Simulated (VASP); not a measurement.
## Nd2O3 under changes of volume

One of the cells (15.742 Å³/atom); the others are scaled copies at fixed shape and fractional positions:

```
Nd O
1.0
     3.87264    0.00000    0.00000
    -1.93632    3.35381    0.00000
     0.00000    0.00000    6.06029
Nd O
2 3
Direct
  0.33333 0.66667 0.24786
  0.66667 0.33333 0.75214
  0.00000 0.00000 0.00000
  0.33333 0.66667 0.64516
  0.66667 0.33333 0.35484
```

The cell is a database's computed one.

- Program: VASP 6.6.1
- Functional: PBEsol
- Potentials or basis: VASP PAW PBE potentials, release 64 (Nd, O)
- Cutoff: 520 eV
- k mesh: 8 × 8 × 5
- Occupations: fermi-dirac, width 0.05 eV
- Spin: collinear spin, ferromagnetic start
- Starting moments: [3.0, 3.0, 0.0, 0.0, 0.0] μB

```csv
volume (Å³/atom),energy over the lowest point (meV/atom),pressure (GPa),largest force (eV/Å)
14.508,0.00,0.9,0.689
14.816,0.23,-2.0,0.520
15.125,5.98,-4.7,0.359
15.742,32.01,-9.3,0.061
16.051,93.53,-11.9,0.281
16.360,?,?,?
```

Problem. What does the run at 16.360 Å³/atom give?

Solution. Energy over the lowest point 99.23 meV/atom; pressure -13.2 GPa; largest force 0.406 eV/Å.

The energies don't lie on one smooth curve, so no fit is given. The run at 16.051 Å³/atom lies farthest off, from a change of basis, grid or state.

Energies are extrapolated to zero smearing.

Caveats: the magnetic or orbital state may not be the lowest; the PAW data sets were made with another functional, which shifts forces and pressure a little; without U or exact exchange the f levels are misplaced, which can close gaps and shift moments and volumes.

Time and hardware: 6 timed runs behind this (PBEsol equation of state; inputs of 5 atoms) took 2.9 to 3.5 min of wall time each (median 3 min), on 2 MPI ranks of Intel Xeon 6975P-C (Granite Rapids). Launch command: `mpirun -np 2 vasp_std > vasp.out`. The hosts were shared with other jobs.
